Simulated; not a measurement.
Runs of the program on Cu. The structure is hexagonal, space group P6_3/mmc (No. 194). Conventional cell: a = 2.531 Å, b = 2.531 Å, c = 8.262 Å, α = 90.00°, β = 90.00°, γ = 120.00°. Cu (site symmetry -6m2) has 12 Cu at 2.53 Å as nearest neighbours. Around Cu (site symmetry -3m) lie 12 Cu at 2.53 Å. This isn't the form of Cu at room conditions, which is fcc.

```tsv
task	level	potentials or basis	cutoff (eV)	basis error allowed	pressure (GPa)	V0 of scaled cells (Å³/atom)	B0 (GPa)
band structure	PBEsol	all-electron LAPW, scalar-relativistic	279	0.002 eV/atom	-1.9	-	-
equation of state	r2SCAN	all-electron LAPW, scalar-relativistic	-	0.002 eV/atom	-	11.44	(b)
band structure	PBEsol	all-electron LAPW, non-relativistic	279	0.002 eV/atom	2.7	-	-
equation of state	LDA	all-electron LAPW, scalar-relativistic	-	0.002 eV/atom	-	10.90	(a)
band structure	PBEsol	all-electron LAPW, inner shells corrected to Dirac's equation	279	0.002 eV/atom	-1.9	-	-
band structure	PBEsol	all-electron PAW datasets made for the crystal	300	-	-1.9	-	-
```

Alike in all rows: no spin polarisation; cell as given; k mesh 12 × 12 × 4; smearing fermi-dirac 0.05 eV.

Question: Estimate the missing entries.

Answer: (a) 188; (b) 161.

Caveats: the cell was scaled at fixed shape and fractional positions, which overstates the stiffness of a crystal with free parameters, most of all of layers and chains (some runs).

Not every run made on this cell is shown here.

Wall-clock times with 4 atoms in the input: PBEsol band structure (4 runs), 33 to 40 s each on 2 threads of Intel Xeon Platinum 8259CL (Skylake/Cascade Lake); LDA equation of state, 2.7 min on 2 threads of Arm Neoverse V1; r2SCAN equation of state, 3.1 min on 2 threads of Arm Neoverse V1. The times give a sense of scale, and aren't a controlled comparison. The hosts were shared, and the program was a development build.
